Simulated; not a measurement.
## Settings compared: CsBiF₆

Run with:

```bash
dft run input.yaml --threads 1 --pin off --max-ram 2560MiB --backend cpu --events-out ev --progress --plain --runs-dir out
```

The input file (plane waves):

```yaml
crystal:
  lattice:
    - [3.929925, 2.268939, 2.733602]
    - [-3.929925, 2.268939, 2.733602]
    - [0.0, -4.537889, 2.733602]
  atoms:
    - { symbol: Cs, position: [0.5, 0.5, 0.5] }
    - { symbol: F, position: [0.716, 0.789, 0.103] }
    - { symbol: F, position: [0.103, 0.716, 0.789] }
    - { symbol: F, position: [0.789, 0.103, 0.716] }
    - { symbol: F, position: [0.284, 0.211, 0.897] }
    - { symbol: F, position: [0.897, 0.284, 0.211] }
    - { symbol: F, position: [0.211, 0.897, 0.284] }
    - { symbol: Bi, position: [0.0, 0.0, 0.0] }
  symmetry: { tolerance: 0.0003 }
kpoints:
  mp_grid: { grid: [4, 4, 4], shift: [0, 0, 0] }
magnetization:
  spin_polarized: false
scf:
  occupations: { method: fermi_dirac, width: 0.0139 }
hamiltonian:
  pseudopotentials: { kind: paw }
  xc: r2scan
basis:
  ecutwfc: 500
output:
  forces: true
  stress: true
  eigenvalues: true
relax:
  max_steps: 40
  cell: {}
```

Origin of the cell: a database entry, scaled a little.

Output of this run (shortened):

```
Warning: crystal.lattice misses the space group found at crystal.symmetry.tolerance 3.0e-4 in a digit that the deck types, which is why this is a warning: making the lattice exact moves one o […]
Pseudopotentials: kind: paw
Pseudopotential: Cs, paw, valence charge 9, recommended cutoff 500 eV (meta_gga), Cs.paw
Pseudopotential: F, paw, valence charge 7, recommended cutoff 500 eV (meta_gga), F.paw
Pseudopotential: Bi, paw, valence charge 15, recommended cutoff 500 eV (meta_gga), Bi.paw
Functional definition: r2SCAN
  exchange = r2scan_x(k0 = k0, k1 = k1, a1 = a1)
  correlation = r2scan_c
Crystal: 8 atoms, lattice volume = 146.249 Å³
Basis set: ecut = 500 eV, 3741 PW (Γ), exchange–correlation on 160×160×160 points (64 copies of the dense FFT grid, shifted against one another)
Bands: 41, of which v1, the nominal top of the filled ones, is band 33 counted from 1 (32 counted from 0)
[… 12 lines left out …]
Initial density: superposition of atomic densities (neutral atoms: chi_scale 0, normalization atom), corrected by the library's trained network
Functional: x = r2scan, c = r2scan; τ floored in thin density (d = 2e-4 eV/Å³)
SCF iter   1: F=—  HF=-22956.863986 eV  Δρ=8.41e-3  dr2=9.39e-2  dr2_τ=2.56e-1
SCF iter   2: F=—  HF=-22956.955615 eV  Δρ=4.00e-3  dr2=9.66e-3  dr2_τ=2.22e-3  defer=41
SCF iter   3: F=—  HF=-22956.956159 eV  Δρ=1.48e-3  dr2=2.12e-3  dr2_τ=2.37e-4  defer=41
SCF iter   4: F=—  HF=-22956.955887 eV  Δρ=1.93e-4  dr2=2.64e-5  dr2_τ=5.80e-6  defer=41
SCF iter   5: F=—  HF=-22956.955906 eV  Δρ=3.05e-5  dr2=1.35e-6  dr2_τ=1.34e-7  defer=41
SCF iter   6: F=-22956.955907 eV  HF=-22956.955907 eV  Δρ=6.08e-6  dr2=4.78e-8  dr2_τ=3.92e-9
relax step   1: F+E_penalty+E_count = -22956.955907 eV  Δ(F+E_penalty+E_count) = +0.000e0 eV  max|allowed force component| = 1.181e0 eV/Å  Δτ_max = 0.0000 Å  P = +7.825 GPa  Ω = 146.249 Å³  ( […]
relax step   2: F+E_penalty+E_count = -22957.390754 eV  Δ(F+E_penalty+E_count) = -4.348e-1 eV  max|allowed force component| = 8.323e-2 eV/Å  Δτ_max = 0.1214 Å  P = +0.228 GPa  Ω = 156.098 Å³ […]
relax step   3: F+E_penalty+E_count = -22957.398088 eV  Δ(F+E_penalty+E_count) = -7.334e-3 eV  max|allowed force component| = 2.734e-2 eV/Å  Δτ_max = 0.0249 Å  P = -0.080 GPa  Ω = 154.574 Å³ […]
relax step   4: F+E_penalty+E_count = -22957.408792 eV  Δ(F+E_penalty+E_count) = -1.070e-2 eV  max|allowed force component| = 1.584e-1 eV/Å  Δτ_max = 0.1322 Å  P = -0.907 GPa  Ω = 151.025 Å³ […]
relax step   5: F+E_penalty+E_count = -22957.417781 eV  Δ(F+E_penalty+E_count) = -8.989e-3 eV  max|allowed force component| = 2.380e-2 eV/Å  Δτ_max = 0.0350 Å  P = +0.139 GPa  Ω = 149.489 Å³ […]
relax step   6: F+E_penalty+E_count = -22957.417926 eV  Δ(F+E_penalty+E_count) = -1.451e-4 eV  max|allowed force component| = 2.927e-3 eV/Å  Δτ_max = 0.0074 Å  P = -0.002 GPa  Ω = 149.895 Å³ […]
relax step   7: F+E_penalty+E_count = -22957.419579 eV  Δ(F+E_penalty+E_count) = -1.652e-3 eV  max|allowed force component| = 3.158e-3 eV/Å  Δτ_max = 0.0000 Å  P = -0.020 GPa  Ω = 149.895 Å³  stress off target by 3.57e-2 GPa […]
SCF 7 converged in 6 iterations: F = -22957.419579 eV  dr2 = 5.88e-11
basis re-selected at this cell: Δ(F+E_penalty+E_count) = -1.652e-3 eV, ΔP = -0.018 GPa vs the last step (what re-selecting the basis moved, of the pressure what is left beyond the Pulay corre […]
SCF converged after 6 iterations
Free energy (F): -22957.419579 eV
Harris-Foulkes:  -22957.419579 eV  (|F-HF|=3.64e-12)
Internal energy: -22957.419579 eV  (E = F + TS)
E sigma→0 (E₀):  -22957.419579 eV
Fermi energy:    1.856525 eV
--- Per-component energies (eV) ---
  E_band       = -566.174180
  E_kinetic    = 1686.316538
  E_local      = -6640.852082  (includes V_loc(G=0)·N_el)
  E_nonlocal   = 1042.546346
  E_hartree    = 2502.575864
  E_xc         = -770.207190
  E_vxc        = -979.963733  (∫ρ·V_xc dr)
  E_paw        = -17011.534689  (= ΣΔE_a)
  E_vpaw       = -748.043894  (= ΣTr[D̂ρ^β])
  E_aug_tail   = 0.006027  (compensation charges beyond the density's cutoff)
  E_vtau       = 68.665097  (kinetic-family band-sum trace: ∫τ·v_τ [+ j·A + Jᵃ·Aᵃ] dr)
  E_ewald      = -3767.007469
  E_core_change = 0.737077  (= ΣΔE_core)
  E_smearing   = -0.000000  (= −TS)
  Σ components = -22957.419579   (vs F -22957.419579, Δ=0.00e0)
--- Forces (eV/Å), atoms counted from 1 ---
  atom   1  Cs     0.000000     0.000000     0.000000
  atom   2  F      0.001026     0.000909     0.003158
  atom   3  F     -0.001300     0.000434     0.003158
  atom   4  F      0.000274    -0.001343     0.003158
  atom   5  F     -0.001026    -0.000909    -0.003158
  atom   6  F      0.001300    -0.000434    -0.003158
  atom   7  F     -0.000274     0.001343    -0.003158
  atom   8  Bi     0.000000     0.000000     0.000000
  max |Σ_I F_I| component: 1.30e-18 eV/Å
--- Stress (GPa, compression-positive) ---
       -0.011988       0.000001       0.000000
       -0.000001      -0.011988       0.000000
       -0.000000       0.000000      -0.035676
  P = ⅓ Tr σ = -0.0199 GPa (-0.199 kbar)
--- Relaxed structure (6 steps of the walk, 6 accepted, 1 SCFs on fresh bases) ---
  F+E_penalty+E_count = -22957.419579 eV   max|allowed force component| = 3.158e-3 eV/Å   (the final SCF, on the basis selected at the relaxed cell)
  cell:  # Å, volume = 149.8949 Å³
    - [3.984381, 2.300382, 2.725678]
    - [-3.984381, 2.300382, 2.725678]
    - [4.996e-19, -4.600769, 2.725674]
  atoms:
    - { symbol: Cs, position: [0.500000, 0.500000, 0.500000] }
    - { symbol: F, position: [0.681149, 0.804916, 0.077306] }
    - { symbol: F, position: [0.077306, 0.681149, 0.804916] }
    - { symbol: F, position: [0.804916, 0.077306, 0.681149] }
    - { symbol: F, position: [0.318851, 0.195084, 0.922694] }
    - { symbol: F, position: [0.922694, 0.318851, 0.195084] }
    - { symbol: F, position: [0.195084, 0.922694, 0.318851] }
    - { symbol: Bi, position: [-5.031e-19, -1.169e-19, -7.878e-19] }
```

The same input was run again with these changes:

1. `scf.occupations.width` 0.0139 → 0.01; `hamiltonian.pseudopotentials` { kind: paw } → { kind: paw, source: jth }
2. `scf.eigensolver.kind` default → davidson; `basis.precision` default → f64; `scf.convergence.dr2_threshold` default → 1.0e-05
3. `basis.xc_grid` default → 2
4. `kpoints.mp_grid.grid` [4, 4, 4] → [1, 1, 1]; `scf.max_iter` default → 100

```
 run        end  SCF iterations  volume (Å³/atom)  max force component (eV/Å)  gap on mesh (eV)  moment (μB)  ΔE(σ→0) (meV/atom)
base  converged              44             18.74                       0.003              3.98            –                   0
   1  converged              99             18.75                       0.001              3.93            –                   –
   2  converged              34             18.73                       0.003              3.98            –                0.00
   3  converged              44             18.74                       0.003              3.98            –                0.01
   4  converged              51             18.13                       0.000              4.10            –               17.10
```

Energies are compared only where functional, datasets, charge and starting cell are the same.

Run 4 relaxed to another structure than the base run, so its differences aren't those of the setting alone.

Not properties of the system: run 4 (one k-point for a small cell).

Caveats of the base run: no spin-orbit coupling, though heavy elements are present; the relaxation held the start's symmetry, so the end may be a saddle point.

Run 1: the cutoff lies below the datasets' advice.
Run 2: the SCF threshold is loose for forces.

Time of the base run: 44 s on 1 thread of Intel(R) Xeon(R) 6975P-C (Granite Rapids) (shared host), peak memory 0.79 GiB, from the program's own first density.
